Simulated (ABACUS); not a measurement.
SiC (Moissanite 3C) under changes of volume

One of the cells (10.346 Å³/atom); the others are scaled copies at fixed shape and fractional positions:

```
CELL_PARAMETERS angstrom
0.00000 2.17900 2.17900
2.17900 0.00000 2.17900
2.17900 2.17900 0.00000
ATOMIC_POSITIONS crystal
Si 0.00000 0.00000 0.00000
C 0.75000 0.75000 0.75000
```

```yaml
Program: ABACUS 3.10.1
Functional: PBE
Potentials_or_basis: PseudoDojo NC SR 0.4.1 PBE standard
Cutoff: 1361 eV
Density_cutoff: 5442 eV
Basis: DZP LCAO (the cutoffs set its grid)
k_mesh: 10 × 10 × 10
Occupations: fermi-dirac, width 0.05 eV
Spin: no spin polarisation
```

```csv
volume (Å³/atom),energy over the lowest point (meV/atom),pressure (GPa),gap on the mesh (eV)
9.725,64.94,23.1,1.32
9.932,?,?,?
10.139,20.04,12.0,1.35
10.346,7.63,7.2,1.37
10.553,1.13,2.9,1.39
10.760,0.00,-1.1,1.40
10.967,3.78,-4.7,1.41
```

Q: What does the run at 9.932 Å³/atom give?

A: Energy over the lowest point 38.93 meV/atom; pressure 17.3 GPa; gap on the mesh 1.34 eV.

Worked out: A Birch-Murnaghan fit of order 3 (a polynomial in V^(-2/3)) to the other rows has its minimum at 10.70 Å³/atom with B0 = V·E''(V) = 201 GPa and B' = 3.8. It gives 38.93 meV/atom at 9.932 Å³/atom, against the run's 38.93, and -dE/dV = 17.3 GPa, against 17.3. A straight line through the other rows of the gap, of slope 0.778 eV per unit of ln V, gives 1.34 eV, against the run's 1.34.

Energies are extrapolated to zero smearing.

Caveats: the atomic orbitals were generated for these runs and aren't a published set; the basis of atomic orbitals isn't converged, which shifts pressures, moduli and gaps.

A mesh can miss the band edges.

Run times: 7 timed runs behind this (PBE equation of state; inputs of 2 atoms) took 3.2 to 3.8 s of wall time each (median 3.4 s), on 4 MPI ranks of AMD EPYC 7B13 (Zen 3). Launch command: `OMP_NUM_THREADS=1 mpirun -np 4 abacus > log`. The hosts were shared with other jobs.
